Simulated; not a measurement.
K2PdC2 (P-3m1) from a database of computed structures, relaxed with r2SCAN. Space group P-3m1 (No. 164), trigonal; a = 5.110 Å, c = 5.267 Å in the conventional setting, 23.82 Å³ an atom. Around K lie 6 C at 3.00–3.44 Å; around Pd lie 2 C at 2.00 Å; around C lie 1 C at 1.26 Å and 1 Pd at 2.00 Å and 6 K at 3.00–3.44 Å.

```cif
data_structure
_symmetry_space_group_name_H-M 'P 1'
_symmetry_Int_Tables_number 1
_cell_length_a 5.1099
_cell_length_b 5.1099
_cell_length_c 5.2672
_cell_angle_alpha 90.000
_cell_angle_beta 90.000
_cell_angle_gamma 120.000
_cell_volume 119.11
loop_
_atom_site_label
_atom_site_type_symbol
_atom_site_fract_x
_atom_site_fract_y
_atom_site_fract_z
_atom_site_occupancy
K1 K 0.66667 0.33333 0.71782 1
K2 K 0.33333 0.66667 0.28218 1
Pd1 Pd 0.00000 0.00000 0.00000 1
C1 C 0.00000 0.00000 0.61970 1
C2 C 0.00000 0.00000 0.38030 1
```

5 runs of the program on this cell differ in the functional (and in the settings that go with it). Levels are in eV from each run's valence top; v1 is the last filled band, c1 the first empty one.

Run A, mean stress -0.2 GPa (compression positive):
```tsv
point	v5	v3	v1	c1	c2	c3
Γ	-2.06	-1.46	-1.37	5.07	5.35	6.37
M	-2.11	-1.44	-0.44	3.33	4.51	5.73
K	-2.06	-1.34	-0.35	3.71	3.71	6.24
A	-1.37	-1.35	0.00	3.60	3.60	4.67
L	-1.41	-0.72	-0.03	2.16	3.79	5.76
H	-1.34	-0.65	-0.06	2.77	2.77	5.95
```

Run B, mean stress +0.3 GPa (compression positive):
```tsv
point	v5	v3	v1	c1	c2	c3
Γ	-2.18	-1.51	-1.41	5.92	6.26	7.30
M	-2.24	-1.59	-0.31	4.13	5.39	6.60
K	-2.19	-1.48	-0.21	4.53	4.53	7.14
A	-1.52	-1.29	0.00	4.51	4.51	5.43
L	-1.56	-0.61	-0.03	2.97	4.68	6.62
H	-1.48	-0.52	-0.06	3.60	3.60	6.78
```

Run C, mean stress -2.6 GPa (compression positive):
```tsv
point	v5	v3	v1	c1	c2	c3
Γ	-1.86	-1.52	-1.10	4.04	4.42	5.22
M	-1.91	-1.19	-0.49	2.43	3.57	4.62
K	-1.86	-1.08	-0.42	2.79	2.79	5.12
A	-1.36	-1.10	0.00	2.68	2.68	3.61
L	-1.16	-0.74	-0.03	1.37	2.88	4.65
H	-1.07	-0.68	-0.06	1.94	1.94	4.80
```

Run D, mean stress +1.1 GPa (compression positive):
```tsv
point	v5	v3	v1	c1	c2	c3
Γ	-1.85	-1.45	-1.12	4.19	4.52	5.29
M	-1.90	-1.20	-0.46	2.53	3.70	4.70
K	-1.85	-1.10	-0.39	2.90	2.90	5.19
A	-1.32	-1.12	0.00	2.72	2.72	3.80
L	-1.17	-0.72	-0.03	1.44	2.92	4.85
H	-1.09	-0.66	-0.06	2.01	2.01	4.97
```

Run E, mean stress 0.0 GPa (compression positive):
```tsv
point	v5	v3	v1	c1	c2	c3
Γ	-1.93	-1.46	-1.22	4.44	4.70	5.61
M	-1.99	-1.30	-0.49	2.73	3.88	5.02
K	-1.94	-1.20	-0.41	3.10	3.10	5.51
A	-1.35	-1.22	0.00	2.93	2.93	4.08
L	-1.27	-0.76	-0.02	1.59	3.12	5.10
H	-1.19	-0.70	-0.06	2.17	2.17	5.29
```

Question: Match the runs to LDA, PBE, r2SCAN, r2SCANh, PBE0.

Answer: A is r2SCANh, B is PBE0, C is LDA, D is PBE, E is r2SCAN. In order of the gap: LDA 1.37, PBE 1.44, r2SCAN 1.59, r2SCANh 2.16, PBE0 2.97 eV.

Spin-unpolarised throughout; all numbers are computed.

The runs are scalar-relativistic, without spin-orbit coupling.

The program warns that its thresholds are loose for a hybrid's stress.

The meshes of the hybrids are coarse, so their gaps aren't converged to the digits shown.

Wall times with 5 atoms in the input: LDA single point, 2 s; PBE band structure, 2.8 s; r2SCAN single point, 4.4 s; PBE relaxation, 4.8 s; r2SCAN relaxation, 13 s; PBE0 single point, 88 s; r2SCANh single point, 1.8 min. They ran on 4 threads of Arm Neoverse V2. Launch command: `dft run input.yaml --threads 4 --pin off --max-ram 5529MiB --backend cpu --events-out ev --progress --plain --runs-dir out`. Each time covers all that its run computed. The hosts were shared, and the program was a development build.
